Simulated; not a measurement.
The system is CuCl2.

```
CELL_PARAMETERS angstrom
4.52065 0.00000 0.00000
0.00000 4.52065 0.00000
0.00000 0.00000 4.31771
ATOMIC_POSITIONS crystal
Cu 0.00000 0.00000 0.00000
Cl 0.00000 0.50000 0.00000
Cl 0.50000 0.00000 0.00000
```

Measurements of this composition are mostly on another form, of space group No. 12.

* Program: an electronic-structure code
* Task: relaxation of cell and atoms
* Functional: PBEsol
* Potentials or basis: built-in PAW
* Cutoff: 420 eV (not typed: the program's choice for these potentials)
* k mesh: 6 × 6 × 6
* Occupations: fermi-dirac, width 0.05 eV
* Spin: no spin polarisation
* Hubbard terms: Cu d U = 4 eV

At the start: volume 29.41 Å³/atom.

Question: Where does the relaxation end?

Answer: It ends after 10 steps and the volume is 30.21 Å³/atom (+2.7 %); space group P4/mmm (No. 123, to 0.05 Å).

The path:
| step | energy change (eV) | largest force (eV/Å) | volume (Å³) |
| --- | --- | --- | --- |
| 1 | 0.0000 | 0.0000 | 88.24 |
| 2 | -0.0086 | 0.0000 | 87.33 |
| 3 | -0.0117 | 0.0000 | 86.38 |
| 4 | -0.0117 | 0.0000 | 86.50 |
| 5 | -0.0118 | 0.0000 | 86.60 |
| 6 | -0.0117 | 0.0000 | 87.53 |
| 7 | -0.0117 | 0.0000 | 88.76 |
| 8 | -0.0118 | 0.0000 | 88.85 |
| 9 | -0.0116 | 0.0000 | 90.62 |
| 10 | -0.0118 | 0.0000 | 90.62 |

Final structure:
```
Cu Cl
1.0
     4.46950    0.00000    0.00000
     0.00000    4.46950    0.00000
     0.00000    0.00000    4.53611
Cu Cl
1 2
Direct
  0.00000 0.00000 0.00000
  0.00000 0.50000 0.00000
  0.50000 0.00000 0.00000
```

Caveat: the plane-wave basis is chosen anew once the cell has moved, so the energies of steps on either side of that aren't comparable; this functional lacks dispersion, which binds the layers, so the pressure and a relaxed spacing across them are unreliable; an odd number of electrons without spin polarisation forces a metal; a magnetic or distorted state may lie lower; the run has no spin polarisation; U without spin polarisation on a metal has little footing; the PAW data sets come from PBE, with cores solved anew for the run's functional, which leaves a small shift of forces and pressure.

Time and hardware: the PBEsol+U cell relaxation behind this (3 atoms in its input) needed 59 s (wall time) on 2 threads of Intel Xeon at 2.5 GHz (Skylake/Cascade Lake), with a peak memory of 0.47 GiB. The command was `dft run input.yaml --threads 2 --pin off --max-ram 5632MiB --backend cpu --events-out ev --progress --plain --runs-dir out`. The host was shared with other jobs. The program was a development build.
